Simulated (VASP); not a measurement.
A run of VASP 6.6.1:

run.py

```python
from ase.calculators.vasp import Vasp
from ase.io import read

atoms = read('HgTe.cif')
calc = Vasp(
    directory='calc',
    xc='pbe',
    pp='PBE',
    setups='recommended',
    prec='Accurate',
    encut=520,
    ediff=1e-07,
    ismear=-1,
    sigma=0.05,
    lreal=False,
    lasph=True,
    nelm=100,
    algo='Fast',
    isif=2,
    lwave=False,
    lcharg=False,
    ibrion=2,
    nsw=60,
    ediffg=-0.02,
    kpts=[7, 7, 7],
    gamma=True,
)
atoms.calc = calc

print('energy (eV):', atoms.get_potential_energy())
print('free energy (eV):', atoms.get_potential_energy(force_consistent=True))
print('forces (eV/A):')
print(atoms.get_forces())
print('stress (eV/A^3, Voigt):', atoms.get_stress())
print('Fermi level (eV):', calc.get_fermi_level())
print('cell (A, degrees):', atoms.cell.cellpar())
print('volume (A^3):', atoms.get_volume())
print('scaled positions:')
print(atoms.get_scaled_positions())
```

The input HgTe.cif:

```cif
data_HgTe
_cell_length_a 4.49719913
_cell_length_b 4.49719913
_cell_length_c 4.49719913
_cell_angle_alpha 60.00000000
_cell_angle_beta 60.00000000
_cell_angle_gamma 60.00000000
_space_group_name_H-M_alt 'P1'
_space_group_name_Hall 'P 1'
_space_group_IT_number 1
loop_
_space_group_symop_operation_xyz
'x,y,z'
loop_
_atom_site_label
_atom_site_type_symbol
_atom_site_symmetry_multiplicity
_atom_site_Wyckoff_symbol
_atom_site_fract_x
_atom_site_fract_y
_atom_site_fract_z
_atom_site_occupancy
Hg1 Hg 1 a -0.0256730000 0.0331900000 -0.0095200000 1
Te1 Te 1 a 0.4866100000 0.5010790000 0.5095520000 1
```

Potentials or basis: VASP PAW PBE potentials, release 64 (Hg, Te).

Launch:

```console
$ python run.py
```

Hardware: 1 thread of Intel(R) Xeon(R) Platinum 8488C (Sapphire Rapids), on a shared host.

Estimate the wall time of this run.

Wall time 8 min on 1 thread of Intel(R) Xeon(R) Platinum 8488C (Sapphire Rapids), with other jobs on the host, peak memory 0.33 GiB. Counts: scf iterations 51, k points 172, ion steps 6.
